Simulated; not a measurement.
WP₂

Method: PBE, scalar-relativistic; no spin polarisation; PAW, 420 eV, 10×10×6 k-mesh, Gaussian smearing of 0.05 eV. The datasets are the program's generated set soft_2.

```
CELL_PARAMETERS angstrom
1.59336 -5.60985 0.00000
1.59336 5.60985 0.00000
0.00000 0.00000 5.00111
ATOMIC_POSITIONS crystal
P 0.56964 0.43036 0.38278
P 0.43036 0.56964 0.88278
P 0.70187 0.29813 0.70011
P 0.29813 0.70187 0.20011
W 0.90655 0.09345 0.50011
W 0.09345 0.90655 0.00011
```

The chain of runs began from a cell as deposited in COD, expanded in volume.

Cell and atoms are those of this level's equilibrium.

The cell has space group Cmc2_1 (read at 0.01 Å). In it the stress is 0.01, 0.02, 0.00, 0.00, 0.00, 0.00 GPa and the largest force component 0.003 eV/Å. Each change below starts from this cell, without further relaxation. Stress is in GPa, positive in compression, in the order xx, yy, zz, yz, xz, xy; energies are counted from the cell above and are free energies with the smearing's entropy, which match forces and stress in a metal.

Q: One atom was moved along a Cartesian axis, and these forces appeared. Which atom, and about how far?
```tsv
atom	Fx (eV/Å)	Fy	Fz
P1	0.000	-0.016	0.352
P2	0.000	-0.048	0.066
P3	0.000	0.116	0.271
P4	0.000	-0.037	0.086
W5	0.000	0.031	0.225
W6	0.000	-0.045	-1.000
```

A: Atom 6 (W) is moved by 0.05 Å along z; the energy changes by 25.0 meV per cell.

Q: One atom was moved along a Cartesian axis, and these forces appeared. Which atom, and about how far?
```tsv
atom	Fx (eV/Å)	Fy	Fz
P1	0.000	-0.006	-0.002
P2	0.000	0.084	0.145
P3	0.000	0.003	0.027
P4	0.000	-0.001	-0.317
W5	0.000	-0.058	0.115
W6	0.000	-0.022	0.032
```

A: Atom 4 (P) is moved by 0.02 Å along z; the energy changes by 3.2 meV per cell.

Q: What stress follows from an engineering strain of 2 % in xz, atoms carried along?

A: 0.13, 0.06, 0.16, 0.00, -3.46, 0.00 GPa; the energy changes by 19.3 meV per cell.
```
atom  Fx (eV/Å)      Fy      Fz
  P1     -0.055   0.000   0.015
  P2     -0.055   0.000   0.015
  P3      0.115  -0.005  -0.006
  P4      0.115   0.005  -0.006
  W5     -0.061  -0.010  -0.009
  W6     -0.061   0.010  -0.009
```
The change of the stress over the strain gives a clamped-atom stiffness of about 173 GPa for this component.
In a harmonic crystal the energy would rise by V(½Cε² − σ₀ε), with σ₀ the stress of the unstrained cell, = 19.3 meV, which matches.

Q: What stress follows from an engineering strain of 1 % in zz, atoms carried along?

A: -1.09, -1.18, -3.52, 0.00, 0.00, 0.00 GPa; the energy changes by 9.9 meV per cell.
```tsv
atom	Fx (eV/Å)	Fy	Fz
P1	0.000	0.009	-0.019
P2	0.000	-0.009	-0.019
P3	0.000	0.108	-0.016
P4	0.000	-0.108	-0.016
W5	0.000	0.017	0.035
W6	0.000	-0.017	0.035
```
The change of the stress over the strain gives a clamped-atom stiffness of about 352 GPa for this component, a secant value that lies under the elastic constant in tension and over it in compression, by several per cent for each per cent of strain.
In a harmonic crystal the energy would rise by V(½Cε² − σ₀ε), with σ₀ the stress of the unstrained cell, = 9.8 meV, which matches.

Q: All atoms and the cell are disturbed at random:
```
CELL_PARAMETERS angstrom
1.56227 -5.61930 -0.03729
1.64705 5.64338 0.04548
0.01286 0.03690 4.97275
ATOMIC_POSITIONS crystal
P 0.57337 0.43430 0.38904
P 0.45106 0.59392 0.87603
P 0.69046 0.29249 0.69918
P 0.30484 0.70111 0.20120
W 0.89961 0.08661 0.49919
W 0.08067 0.89157 0.00134
```
Give the energy change, the stress and the forces.

A: 161.1 meV per cell; stress -1.37, -0.22, 3.14, -3.60, -1.29, -2.56 GPa.
```tsv
atom	Fx (eV/Å)	Fy	Fz
P1	-0.329	0.415	-0.897
P2	-1.001	-0.278	0.612
P3	0.054	-0.804	0.590
P4	-0.317	0.661	-0.372
W5	0.720	-0.165	-0.004
W6	0.872	0.169	0.072
```

Q: All atoms and the cell are disturbed at random:
```xyz
6
Lattice="1.5729 -5.6140 -0.0167 1.5816 5.6165 -0.0058 -0.0353 0.0049 5.0069" Properties=species:S:1:pos:R:3 pbc="T T T"
P     1.4272   -0.8893    1.6315
P     1.5482    0.8851    4.3540
P     1.8146   -2.2446    3.4109
P     1.3340    2.1044    1.0295
W     1.5352   -4.6098    2.5345
W     1.7101    4.7747    0.3207
```
Give the energy change, the stress and the forces.

A: 5975.0 meV per cell; stress 39.86, 2.32, 41.89, -0.11, 23.54, -1.40 GPa.
```
atom  Fx (eV/Å)      Fy       Fz
  P1     12.133  -0.225   16.313
  P2      0.395  -0.121   -0.081
  P3     -0.996  -0.039    0.151
  P4      1.712   2.701   -0.016
  W5     -0.372   0.485    0.594
  W6    -12.873  -2.800  -16.961
```

No spin–orbit coupling, a notable omission for heavy elements.

Time and hardware: 7 timed runs behind this (PBE single point; inputs of 6 atoms) needed 7.9 to 72 s of wall time each (median 16 s), on 4 threads of Arm Neoverse V1. Launch command: `dft run input.yaml --threads 4 --pin off --max-ram 7168MiB --backend cpu --events-out ev --progress --plain --runs-dir out`. The hosts were shared, and the program was a development build.
